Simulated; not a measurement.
NbRu: atomic charges with PBE exchange only

Crystal: NbRu.

```
Ru Nb
1.0
     3.18400    0.00000    0.00000
     0.00000    3.18400    0.00000
     0.00000    0.00000    3.18400
Ru Nb
1 1
Cartesian
  1.5920 1.5920 1.5920
  0.0000 0.0000 0.0000
```

```json
{"Program": "unnamed code", "Task": "atomic charges", "Functional": "PBE exchange only", "Potentials or basis": "all-electron LAPW, inner shells corrected to Dirac's equation", "Cutoff": "247 eV (chosen from the basis error)", "Basis error allowed": "0.001 eV/atom", "k mesh": "6 × 6 × 6", "Occupations": "fermi-dirac, width 0.05 eV", "Spin": "non-collinear spin, random start", "Starting moments": "[[-0.224, -0.437, 0.619], [-0.0, 0.0, -0.0]] μB"}
```

- Pressure: 22.4 GPa
- Band gap on the k mesh: none (metal or under the smearing width)
- Net moment: 0.41 μB per cell
- Absolute moment: 0.47 μB per cell

Levels at points of the mesh, in eV from the Fermi level:
```csv
k point,band 51,band 52,band 53,band 54,band 55,band 56,band 57,band 58,band 59,band 60
"(0.00, 0.00, 0.00)",-2.31,-2.13,-2.13,-2.13,0.76,0.76,1.00,1.00,3.32,3.32
"(0.00, 0.00, -0.50)",-2.22,-2.19,-2.02,-2.02,-1.35,-1.12,-0.20,-0.20,-0.18,-0.18
"(0.00, -0.50, -0.50)",-0.47,-0.05,0.12,0.36,1.27,1.27,1.29,1.29,1.32,1.37
"(-0.50, -0.50, -0.50)",-2.75,-2.73,-2.73,-2.73,-0.40,-0.40,0.20,0.20,3.29,3.29
```

Moments on the atoms (μB; x, y, z):
```
Ru  -0.10 -0.20  0.28
Nb   0.00  0.00  0.00
```

It took 87 s on 1 thread of Intel(R) Xeon(R) Platinum 8488C (Sapphire Rapids), on a shared host, peak memory 0.64 GiB.

Caveat: the k mesh is thin for a metal, which can move the energy by tens of meV per atom; so large a pressure means that the cell lies far from this level's equilibrium, or that cutoff or potentials fall short.
